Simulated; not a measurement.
Input and command of a calculation (plane waves; scalar-relativistic PAW potentials unless the input names others):

```yaml
crystal:
  lattice:
    - [-2.68075, 2.68075, 2.45575]
    - [2.68075, -2.68075, 2.45575]
    - [2.68075, 2.68075, -2.45575]
  atoms:
    - { symbol: Ba, position: [0.0, 0.0, 0.0] }
basis:
  ecutwfc: 420
kpoints:
  mp_grid: { grid: [1, 1, 1] }
hamiltonian:
  xc: pbe
scf:
  occupations: { method: gaussian, width: 0.1 }
  max_iter: 80
output:
  forces: true
  eigenvalues: true
  stress: true
```

```bash
dft run input.yaml --threads 1 --pin off --max-ram 1331MiB --backend cpu --events-out ev --progress --plain --runs-dir out
```

Abridged log:
```
Pseudopotentials: kind: paw
Pseudopotential: Ba, paw, valence charge 10, recommended cutoff 420 eV (normal)
Functional definition: PBE
Crystal: 1 atom, lattice volume = 70.592 Å³
Basis set: ecut = 420 eV, 1393 PW (Γ), exchange–correlation on 64×64×64 points (8 copies of the dense FFT grid, shifted against one another)
Bands: 9, of which v1, the nominal top of the filled ones, is band 5 counted from 1 (4 counted from 0)
Symmetry: 16 space group operations
Space group: I4/mmm (ITA 139), of the structure as read, at distance tolerance 4.1e-5 Å
k-points: 1
Initial density: superposition of atomic densities (neutral atoms: chi_scale 0, normalization atom), corrected by the library's trained network
Initial wavefunctions: pseudopotential atomic-orbital guess
Functional: x = pbe(κ = 0.804, μ = 0.21951497), c = pbe(β = 0.06672455)
SCF iter   1: F=—  HF=-5952.562480 eV  |F-HF|=—  |Δ(HF+E_count)|=         —  Δρ=6.29e-3  dr2=2.75e-2  ethr=1.77e-3  ⟨swp⟩=6.0  Hψ=77  notcnv=0
SCF iter   2: F=—  HF=-5952.563316 eV  |F-HF|=—  |Δ(HF+E_count)|=   8.35e-4  Δρ=3.22e-3  dr2=6.66e-3  ethr=2.75e-4  ⟨swp⟩=1.0  Hψ=17  notcnv=0
SCF iter   3: F=—  HF=-5952.564061 eV  |F-HF|=—  |Δ(HF+E_count)|=   7.45e-4  Δρ=1.55e-4  dr2=9.74e-6  ethr=6.66e-5  ⟨swp⟩=2.0  Hψ=13  notcnv=0
SCF iter   4: F=—  HF=-5952.564068 eV  |F-HF|=—  |Δ(HF+E_count)|=   6.61e-6  Δρ=4.28e-5  dr2=9.05e-7  ethr=9.74e-8  ⟨swp⟩=2.0  Hψ=14  notcnv=0
SCF iter   5: F=—  HF=-5952.564069 eV  |F-HF|=—  |Δ(HF+E_count)|=   1.10e-6  Δρ=1.56e-5  dr2=1.07e-7  ethr=9.05e-9  ⟨swp⟩=2.0  Hψ=10  notcnv=0
SCF iter   6: F=-5952.564069 eV  HF=-5952.564069 eV  |F-HF|=2.47e-9  |Δ(HF+E_count)|=   1.14e-7  Δρ=3.43e-6  dr2=4.30e-9  ethr=1.00e-9  ⟨swp⟩=5.0  Hψ=51  notcnv=0
SCF 1 converged in 6 iterations: F = -5952.564069 eV  dr2 = 4.30e-9
SCF converged after 6 iterations
Free energy (F): -5952.564069 eV
Harris-Foulkes:  -5952.564069 eV  (|F-HF|=2.47e-9)
Internal energy: -5952.564069 eV  (E = F + TS)
E sigma→0 (E₀):  -5952.564069 eV
Fermi energy:    4.338187 eV
--- Forces (eV/Å), atoms counted from 1 ---
  atom   1  Ba     0.00000000     0.00000000     0.00000000
--- Stress (GPa, compression-positive) ---
        1.063783       0.000000       0.000000
        0.000000       1.063783       0.000000
        0.000000       0.000000       1.659882
  P = ⅓ Tr σ = 1.2625 GPa (12.625 kbar)
```

Question: What is wrong with this input?

Answer: The fault is one k-point for a small cell (kpoints.mp_grid.grid: [10, 10, 10] → [1, 1, 1], the first being the value of the sound run). Setting it back cures it. The run converged all the same, with an energy at zero smearing 3.1 eV/atom below the reference's, pressure 1.26 GPa, largest force 0.000 eV/Å, gap on the mesh 4.06 eV, so convergence alone doesn't show that an input is right. A reference run from the same start on usual settings converged with pressure -0.78 GPa, largest force 0.000 eV/Å, no gap on the mesh.

Time and hardware: of two timed runs behind this, the shorter took 0.47 s of wall time and the longer 6.5 s, on one thread (processor not recorded). For example: PBE single point, 6.5 s. The program was a development build.
